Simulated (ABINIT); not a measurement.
Set up this calculation in ABINIT 10.8.3 (patched build), as the native input.

| Item | Value |
| --- | --- |
| Task | band structure |
| Functional | PBEsol |
| Potentials or basis | JTH PAW PBE v2.0 |
| Cutoff | 626 eV |
| k mesh | 7 × 7 × 5 |
| Occupations | fermi-dirac, width 0.05 eV |
| Spin | no spin polarisation |
| Fine-grid cutoff | 1224.51 eV |

Crystal: Nb2O5.

```xyz
7
Lattice="3.0911 -2.6263 0.0000 3.0911 2.6263 0.0000 -2.8002 0.0000 5.1307" Properties=species:S:1:pos:R:3 pbc="T T T"
Nb    0.3465    0.2069    1.5139
Nb    3.0355    0.2069    3.6169
O     2.5758    1.1251    1.8149
O     4.9876    0.3203    0.1850
O    -1.6056    0.3203    4.9458
O     0.8062    1.1251    3.3158
O     1.6910   -1.1406    2.5654
```

The cell comes from a database or a generator and needn't be the stable form of this composition.

One way to write it, as run:

run.abi

```
# Datasets: ground state, then fixed potential
ndtset 2

# Pseudopotentials
pp_dirpath "./"
pseudos "Nb.GGA_PBE-JTH.xml, O.GGA_PBE-JTH.xml"

# Structure
acell 3*1.0
rprim
     5.8413362033    -4.9629990595     0.0000000000
     5.8413362033     4.9629990595     0.0000000000
    -5.2915336154     0.0000000000     9.6956990858
ntypat 2
znucl 41 8
natom 7
typat 1 1 2 2 2 2 2
xred
     0.1503020000     0.2290920000     0.2950590000
     0.7709080000     0.8496980000     0.7049410000
     0.3626840000     0.7910660000     0.3537340000
     0.7621140000     0.8840800000     0.0360490000
     0.1159200000     0.2378860000     0.9639510000
     0.2089340000     0.6373160000     0.6462660000
     0.7171400000     0.2828600000     0.5000000000
chkprim 0
chksymtnons 0
tolsym 1.0e-6

# Plane-wave basis
ecut 23.0
pawecutdg 45.0
pawxcdev 0

# Exchange and correlation
ixc -116133

# Bands and occupations
occopt 3
tsmear 0.05 eV

# SCF cycle
nstep 100

# Output
iomode 3
prtwf 0
prteig 0
prtebands 0
prtden1 1

# Dataset 1
kptopt1 1
ngkpt1 7 7 5
nshiftk1 1
shiftk1 0.0 0.0 0.0
nband1 34
tolvrs1 1.0e-9

# Dataset 2: bands along X-G-Y
iscf2 -2
getden2 1
nband2 40
nbdbuf2 4
tolwfr2 1.0e-11
kptopt2 -2
ndivsm2 5
prteig2 1
kptbounds2
     0.0000000000    -0.5000000000     0.5000000000
     0.0000000000     0.0000000000     0.0000000000
    -0.5000000000     0.0000000000     0.0000000000
```

Potentials or basis: JTH PAW PBE v2.0.

Run with:

```bash
$ abinit run.abi > log 2>&1
```

Results of the run:

```
Pressure                : -12.0 GPa
Largest force           : 0.889 eV/Å
Band gap on the k mesh  : 1.89 eV, indirect (least direct gap 2.38 eV)
Band gap along the path : 1.84 eV, indirect (least direct gap 2.50 eV)
```

Caveat: the PAW data sets were made with another functional, which shifts forces and pressure a little; the atomic spheres overlap.

It took 7.1 min on 1 thread of Intel(R) Xeon(R) Platinum 8488C (Sapphire Rapids) (shared host), peak memory 0.31 GiB.
